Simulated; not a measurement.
Li3BrO: do energies and stresses tell the same story?

All numbers below come from DFT PBE, scalar-relativistic, plane waves, PAW.

Cutoff 420 eV; k points 6×6×6 on the computed 5-atom cell (Γ-centred); Gaussian smearing, width 0.02 eV; no spin polarisation.

Relaxed cell: Pm-3m, a = 3.987 Å, b = 3.987 Å, c = 3.987 Å, α = 90.00°, β = 90.00°, γ = 90.00°, 5 atoms in the primitive cell. Whether it is the stable form of this composition wasn't checked.

Energies at zero smearing and pressures from the stress tensor, at volumes with shape and atoms relaxed:
```json
{"V (Å³/atom)": "11.156", "E − E(first) (meV/atom)": "0.00", "P (GPa)": "8.13"}
{"V (Å³/atom)": "11.536", "E − E(first) (meV/atom)": "-16.22", "P (GPa)": "5.60"}
{"V (Å³/atom)": "11.916", "E − E(first) (meV/atom)": "-26.90", "P (GPa)": "3.44"}
{"V (Å³/atom)": "12.297", "E − E(first) (meV/atom)": "-32.79", "P (GPa)": "1.59"}
{"V (Å³/atom)": "12.677", "E − E(first) (meV/atom)": "-34.65", "P (GPa)": "0.00"}
{"V (Å³/atom)": "13.057", "E − E(first) (meV/atom)": "-32.97", "P (GPa)": "-1.37"}
{"V (Å³/atom)": "13.438", "E − E(first) (meV/atom)": "-28.30", "P (GPa)": "-2.54"}
{"V (Å³/atom)": "13.945", "E − E(first) (meV/atom)": "-18.09", "P (GPa)": "-3.86"}
```

Q: Check P = −dE/dV between neighbouring volumes, and get the bulk modulus from the pressures alone.

A: With 1 eV/Å³ = 160.2 GPa:
| middle V (Å³/atom) | −ΔE/ΔV (GPa) | mean P (GPa) |
| --- | --- | --- |
| 11.346 | 6.833 | 6.867 |
| 11.726 | 4.501 | 4.522 |
| 12.107 | 2.480 | 2.515 |
| 12.487 | 0.783 | 0.793 |
| 12.867 | -0.709 | -0.686 |
| 13.248 | -1.965 | -1.957 |
| 13.691 | -3.226 | -3.203 |

The two differ by 0.03 GPa at most. The mean of two end pressures misses the average over a step by about ΔV² P″/12, up to 0.03 GPa here; with that taken off 0.01 GPa remains. Around V = 12.677 Å³/atom, the two neighbours give B = −V ΔP/ΔV = 12.677 × 2.96 / 0.761 = 49.3 GPa, against B0 = 49.1 GPa from the Birch–Murnaghan fit of the energies.

Wall-clock times with 5 atoms in the input, where recorded: PBE single point (8 runs), 3 to 82 s each; PBE cell relaxation, 28 s. They ran on one thread of Intel Xeon at 2.5 GHz (Skylake/Cascade Lake). Launch command: `dft run input.yaml --threads 1 --pin off --max-ram 2560MiB --backend cpu --events-out ev --progress --plain --runs-dir out`. Each time covers all that its run computed. The hosts were shared with other jobs. The program was a development build.
